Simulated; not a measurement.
## ScPd3: relaxation

Launch command:

```bash
dft run input.yaml --threads 2 --pin off --max-ram 2560MiB --backend cpu --events-out ev --progress --plain --runs-dir out
```

The input file (plane waves):

```yaml
crystal:
  lattice:
    - [3.93891, 0.0, 0.0]
    - [0.0, 3.93891, 0.0]
    - [0.0, 0.0, 3.93891]
  atoms:
    - { symbol: Pd, position: [0.0, 0.5, 0.5] }
    - { symbol: Pd, position: [0.5, 0.0, 0.5] }
    - { symbol: Pd, position: [0.5, 0.5, 0.0] }
    - { symbol: Sc, position: [0.0, 0.0, 0.0] }
  symmetry: { tolerance: 0.0003 }
kpoints:
  mp_grid: { grid: [9, 9, 9], shift: [0, 0, 0] }
magnetization:
  spin_polarized: false
scf:
  occupations: { method: fermi_dirac }
  lower_state_search: "off"
hamiltonian:
  pseudopotentials: { kind: paw }
  xc: pbe
basis:
  ecutwfc: 420
  fft_grid_basis: typed
relax:
  max_steps: 60
  cell: { p_target: 0.0 }
output:
  forces: true
  stress: true
  eigenvalues: true
  bader: true
  populations: true
  elf: true
  write_potential: true
  volumetric_format: npy
  dos:
    e_range: [-12, 8]
    de: 0.05
    projected: { site_lists: { Pd: [Pd], Sc: [Sc] } }
checkpoint:
  read: saved_state
```

Origin of the cell: a database entry, scaled a little.

The smearing width isn't typed, so it takes its default of 0.1 eV.

The saved state is a converged single point of the same cell.

Output (shortened):

```
SCF iter   1: F=—  HF=-23057.707650 eV  Δρ=3.89e-3  dr2=9.56e-3
SCF iter   2: F=—  HF=-23057.706893 eV  Δρ=1.66e-3  dr2=2.00e-3
SCF iter   3: F=—  HF=-23057.706759 eV  Δρ=3.50e-4  dr2=1.29e-4
SCF iter   4: F=—  HF=-23057.706743 eV  Δρ=8.34e-5  dr2=3.30e-6
SCF iter   5: F=—  HF=-23057.706694 eV  Δρ=1.14e-5  dr2=3.82e-8
SCF iter   6: F=-23057.706694 eV  HF=-23057.706694 eV  Δρ=2.15e-6  dr2=2.56e-9
relax step   1: F+E_penalty+E_count = -23057.706694 eV  Δ(F+E_penalty+E_count) = +0.000e0 eV  max|allowed force component| = 0.0 eV/Å  Δτ_max = 0.0000 Å  P = +8.484 GPa  Ω = 61.112 Å³  (6 SCF […]
relax step   2: F+E_penalty+E_count = -23057.734657 eV  Δ(F+E_penalty+E_count) = -2.796e-2 eV  max|allowed force component| = 0.0 eV/Å  Δτ_max = 0.0000 Å  P = -5.600 GPa  Ω = 67.177 Å³  energ […]
relax step   3: F+E_penalty+E_count = -23057.786461 eV  Δ(F+E_penalty+E_count) = -5.180e-2 eV  max|allowed force component| = 0.0 eV/Å  Δτ_max = 0.0000 Å  P = -0.608 GPa  Ω = 64.627 Å³  energ […]
relax step   4: F+E_penalty+E_count = -23057.787076 eV  Δ(F+E_penalty+E_count) = -6.150e-4 eV  max|allowed force component| = 0.0 eV/Å  Δτ_max = 0.0000 Å  P = -0.011 GPa  Ω = 64.358 Å³  energ […]
relax step   5: F+E_penalty+E_count = -23057.788041 eV  Δ(F+E_penalty+E_count) = -9.655e-4 eV  max|allowed force component| = 0.0 eV/Å  Δτ_max = 0.0000 Å  P = -0.030 GPa  Ω = 64.358 Å³  stress off target by 3.02e-2 GPa […]
SCF 5 converged in 6 iterations: F = -23057.788041 eV  dr2 = 1.38e-12
basis re-selected at this cell: Δ(F+E_penalty+E_count) = -9.655e-4 eV, ΔP = -0.020 GPa vs the last step (what re-selecting the basis moved, of the pressure what is left beyond the Pulay corre […]
SCF converged after 6 iterations
Free energy (F): -23057.788041 eV
Harris-Foulkes:  -23057.788041 eV  (|F-HF|=0.00e0)
Internal energy: -23057.701487 eV  (E = F + TS)
E sigma→0 (E₀):  -23057.744764 eV
Entropy (-TS):   -0.086555 eV (-21.639 meV/atom)
Fermi energy:    17.236434 eV
--- Per-component energies (eV) ---
  E_band       = -630.732133
  E_kinetic    = 1806.262237
  E_local      = -6556.885586  (includes V_loc(G=0)·N_el)
  E_nonlocal   = 730.425683
  E_hartree    = 2630.835168
  E_xc         = -613.087932
  E_vxc        = -767.623976  (∫ρ·V_xc dr)
  E_paw        = -12205.823668  (= ΣΔE_a)
  E_vpaw       = -1104.581418  (= ΣTr[D̂ρ^β])
  E_aug_tail   = 0.000601  (compensation charges beyond the density's cutoff)
  E_ewald      = -8849.427989
  E_smearing   = -0.086555  (= −TS)
  Σ components = -23057.788041   (vs F -23057.788041, Δ=0.00e0)
--- Forces (eV/Å), atoms counted from 1 ---
  atom   1  Pd    -0.000000    -0.000000     0.000000
  atom   2  Pd     0.000000    -0.000000     0.000000
  atom   3  Pd    -0.000000    -0.000000     0.000000
  atom   4  Sc     0.000000    -0.000000     0.000000
  max |Σ_I F_I| component: 0.0 eV/Å
--- Stress (GPa, compression-positive) ---
       -0.030200      -0.000000      -0.000000
       -0.000000      -0.030200       0.000000
       -0.000000       0.000000      -0.030200
  P = ⅓ Tr σ = -0.0302 GPa (-0.302 kbar)
--- Relaxed structure (4 steps of the walk, 4 accepted, 1 SCFs on fresh bases) ---
  F+E_penalty+E_count = -23057.788041 eV   max|allowed force component| = 0.0 eV/Å   (the final SCF, on the basis selected at the relaxed cell)
  cell:  # Å, volume = 64.3581 Å³
    - [4.007447, 0.0, 0.0]
    - [0.0, 4.007447, 0.0]
    - [0.0, 0.0, 4.007447]
  atoms:
    - { symbol: Pd, position: [0.0, 0.500000, 0.500000] }
    - { symbol: Pd, position: [0.500000, 0.0, 0.500000] }
    - { symbol: Pd, position: [0.500000, 0.500000, 0.0] }
    - { symbol: Sc, position: [0.0, 0.0, 0.0] }
--- Löwdin populations: 4 sites ---
  site symbol       q [e]
     0     Pd     17.3967
     1     Pd     17.3967
     2     Pd     17.3967
     3     Sc     11.5406
  spilling = 0.019527 (of n_electrons = 65.000000)
--- Bader charges: 4 sites ---
  site symbol  charge [e]  shift [e]
     0     Pd     -0.5296     0.0002
     1     Pd     -0.5296     0.0002
     2     Pd     -0.5296     0.0002
     3     Sc      1.5888     0.0005
  estimated error of the sums over rays = 2.2e-4 e
```

The starting structure.

Space group Pm-3m (No. 221); the run's cell has a = 3.939 Å, b = 3.939 Å, c = 3.939 Å, α = 90.00°, β = 90.00°, γ = 90.00°. Shortest distances: Pd–Pd 2.79 Å, Pd–Sc 2.79 Å.

The relaxed structure.

Space group Pm-3m (No. 221); the run's cell has a = 4.007 Å, b = 4.007 Å, c = 4.007 Å, α = 90.00°, β = 90.00°, γ = 90.00°. Shortest distances: Pd–Pd 2.83 Å, Pd–Sc 2.83 Å.

| Quantity | Value |
| --- | --- |
| Free energy lowered by | 20.3 meV/atom |
| Volume change | 5.31 % |
| Final pressure | -0.03 GPa |
| Relaxation steps listed | 5 |
| Formation energy (elements under the same functional, gases as molecules, uncorrected) | -0.845 eV/atom |
| Gap on the mesh | none (metal) |

Caveats: no moments, though an odd count or open d shells may carry them; the relaxation held the start's symmetry, so the end may be a saddle point.

Time: 33 s on 2 threads of AMD EPYC 7R43 64-Core Processor (Zen 3) (shared host), peak memory 0.43 GiB, from a saved density.
